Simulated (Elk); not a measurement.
Wanted: the native input for an Elk 11.2.3 (patched build) run.

* Task: band structure
* Functional: TB-mBJ
* Potentials or basis: APW+lo
* rgkmax: 8
* k mesh: 7 × 7 × 7
* Occupations: fermi-dirac, width 0.05 eV
* Spin: no spin polarisation
* Band path: G-X-W-K-G-L-U-W-L-K
* Local orbitals added to the species files: ["Cs f"]
* tasks: [0, 21]
* Muffin-tin radii: H 1.4, Cs 2.8 bohr
* gmaxvr: 14
* lmaxapw: 9
* lmaxo: 8
* nrmtscf: 1.5
* nempty: 8
* epsengy: 1e-05
* maxscl: 120
* mixtype: 1
* beta0: 0.15
* metagga: yes

The system is CsH.

```
Cs H
1.0
     0.00000    3.18800    3.18800
     3.18800    0.00000    3.18800
     3.18800    3.18800    0.00000
Cs H
1 1
Direct
  0.00000 0.00000 0.00000
  0.50000 0.50000 0.50000
```

The input as run:

elk.in

```
tasks
  0
  21

xctype
  100 208 12

rgkmax
  8.0

gmaxvr
  14.0

lmaxapw
  9

lmaxo
  8

nrmtscf
  1.5

nempty
  8

epsengy
  1e-05

maxscl
  120

stype
  3

swidth
  0.001837466

mixtype
  1

beta0
  0.15

metagga
  .true.

plot1d
  10 80
  0.0 0.0 0.0
  0.5 0.0 0.5
  0.5 0.25 0.75
  0.375 0.375 0.75
  0.0 0.0 0.0
  0.5 0.5 0.5
  0.625 0.25 0.625
  0.5 0.25 0.75
  0.5 0.5 0.5
  0.375 0.375 0.75

sppath
  './'

avec
  0.00000000000 6.02444688531 6.02444688531
  6.02444688531 0.00000000000 6.02444688531
  6.02444688531 6.02444688531 0.00000000000

atoms
  2
  'Cs.in'
  1
  0.0000000000 0.0000000000 0.0000000000   0.000 0.000 0.000
  'H.in'
  1
  0.5000000000 0.5000000000 0.5000000000   0.000 0.000 0.000

ngridk
  7 7 7
```

Cs.in

```
 'Cs'                                       : spsymb
 'caesium'                                  : spname
  -55.0000                                  : spzn
   242271.8146                              : spmass
  0.269680E-06    2.8000    71.5422    700    : rminsp, rmt, rmaxsp, nrmt
  18                                        : nstsp
   1   0   1   2.00000  T                   : nsp, lsp, ksp, occsp, spcore
   2   0   1   2.00000  T
   2   1   1   2.00000  T
   2   1   2   4.00000  T
   3   0   1   2.00000  T
   3   1   1   2.00000  T
   3   1   2   4.00000  T
   3   2   2   4.00000  T
   3   2   3   6.00000  T
   4   0   1   2.00000  T
   4   1   1   2.00000  T
   4   1   2   4.00000  T
   4   2   2   4.00000  F
   4   2   3   6.00000  F
   5   0   1   2.00000  F
   5   1   1   2.00000  F
   5   1   2   4.00000  F
   6   0   1   1.00000  F
   1                                        : apword
    0.1500   0  F                           : apwe0, apwdm, apwve
   0                                        : nlx
  7    : nlorb
   0   2                                    : lorbl, lorbord
    0.1500   0  F                           : lorbe0, lorbdm, lorbve
    0.1500   1  F
   1   2                                    : lorbl, lorbord
    0.1500   0  F                           : lorbe0, lorbdm, lorbve
    0.1500   1  F
   2   2                                    : lorbl, lorbord
    0.1500   0  F                           : lorbe0, lorbdm, lorbve
    0.1500   1  F
   2   2                                    : lorbl, lorbord
    0.1500   0  F                           : lorbe0, lorbdm, lorbve
   -2.6912   0  T
   0   2                                    : lorbl, lorbord
    0.1500   0  F                           : lorbe0, lorbdm, lorbve
   -0.9872   0  T
   1   2                                    : lorbl, lorbord
    0.1500   0  F                           : lorbe0, lorbdm, lorbve
   -0.4810   0  T
   3   2
    0.5000   0  F
    0.5000   1  F
```

H.in

```
 'H'                                        : spsymb
 'hydrogen'                                 : spname
  -1.00000                                  : spzn
   1837.362221                              : spmass
  0.200000E-05    1.4000    39.2132    200    : rminsp, rmt, rmaxsp, nrmt
   1                                        : nstsp
   1   0   1   1.00000  F                   : nsp, lsp, ksp, occsp, spcore
   1                                        : apword
    0.1500   0  F                           : apwe0, apwdm, apwve
   0                                        : nlx
   2                                        : nlorb
   0   2                                    : lorbl, lorbord
    0.1500   0  F                           : lorbe0, lorbdm, lorbve
    0.1500   1  F
   1   2                                    : lorbl, lorbord
    0.1500   0  F                           : lorbe0, lorbdm, lorbve
    0.1500   1  F
```

Potentials or basis: APW+lo.

Run with:

```sh
$ OMP_NUM_THREADS=2 elk
```

It gave:

The band gap on the k mesh is 4.53 eV, direct and the band gap along the path is 4.39 eV, direct.

Caveat: this is a model potential without an energy functional, so only levels have meaning; spin-orbit coupling is left out, which moves the levels of the heavy elements; the mesh misses the band edges, which the band path finds closer together.

It took 100 s on 2 threads of Arm Neoverse V1 (shared host), peak memory 0.21 GiB.
